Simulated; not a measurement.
**CaZn₂P₂ (P-3m1)**

Method: DFT PBE, scalar-relativistic, plane waves, PAW.

Settings: cutoff 420 eV, Γ-centred mesh 12×12×4 on the computed 5-atom cell, Gaussian smearing of 0.02 eV; no spin polarisation.

The structure is relaxed at this level of theory with its symmetry kept. Whether it is the stable form of this composition wasn't checked.

```yaml
crystal:
  lattice:
    - [4.04152, 0.00000, 0.00000]
    - [-2.02076, 3.50006, 0.00000]
    - [0.00000, 0.00000, 6.83754]
  atoms:
    - { symbol: Ca, position: [0.00000, 0.00000, 0.00000] }
    - { symbol: Zn, position: [0.33333, 0.66667, 0.63379] }
    - { symbol: Zn, position: [0.66667, 0.33333, 0.36621] }
    - { symbol: P, position: [0.33333, 0.66667, 0.26193] }
    - { symbol: P, position: [0.66667, 0.33333, 0.73807] }
```

Problem. Formation energy from the elements' standard states (uncorrected)?

Solution. -0.722 eV/atom.

Problem. Kohn–Sham band gap?

Solution. 0.87 eV.

Problem. Löwdin character of the top 1 eV of the valence band?

Solution. P 3p 86 %, unprojected 8 %.

Problem. Bader charges (e)?

Solution. Ca (1 in the cell) 1.40, Zn (2 in the cell) 0.57, P (2 in the cell) -1.27.

Cost: 1 run of about 3.2 core-minutes, on Intel Xeon Processor @ 2.50GHz (Skylake/Cascade Lake) (shared hosts).